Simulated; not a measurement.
Runs of the program on Li. It takes space group Im-3m (No. 229, cubic). The conventional cell has a = 3.509 Å, b = 3.509 Å, c = 3.509 Å, α = 90.00°, β = 90.00°, γ = 90.00°. Li (site symmetry m-3m) has 8 Li at 3.04 Å as nearest neighbours.

```csv
task,level,cell,cutoff (eV),smearing,gap on the mesh (eV),pressure (GPa),relaxed volume (Å³/atom)
single point,PBE,as given,67,gaussian 0.014 eV,none,-0.8,-
single point,PBE,as given,67,gaussian 0.013 eV,none,-0.8,-
relaxation of cell and atoms,revPBE+D3(BJ),relaxed,-,fermi-dirac 0.05 eV,-,0.0,(a)
single point,PBE,as given,67,gaussian 0.028 eV,none,-0.8,-
relaxation of cell and atoms,BLYP,relaxed,-,fermi-dirac 0.05 eV,-,0.0,20.04
relaxation of cell and atoms,PBEsol+D4,relaxed,-,fermi-dirac 0.05 eV,-,0.0,20.08
```

Alike in all rows: potentials or basis all-electron LAPW, scalar-relativistic; no spin polarisation; k mesh 11 × 11 × 11; basis error allowed 0.001 eV/atom.

**Question.** Fill in the values left out.

**Answer.** (a) 17.38.

Caveats: the volume moved by over 15 % (some runs); the volume moved by -20 % from the deposited cell, more than functionals usually miss (some runs).

A gap of «none» marks a metal or a gap under the smearing width.

Wall-clock times: PBE single point (3 runs), 0.56 s each; BLYP cell relaxation, 1.6 s; revPBE+D3(BJ) cell relaxation, 1.8 s; PBEsol+D4 cell relaxation, 1.9 s. They ran on one thread of Arm Neoverse V2. Each time covers all that its run computed. The hosts were shared with other jobs. The program was a development build.
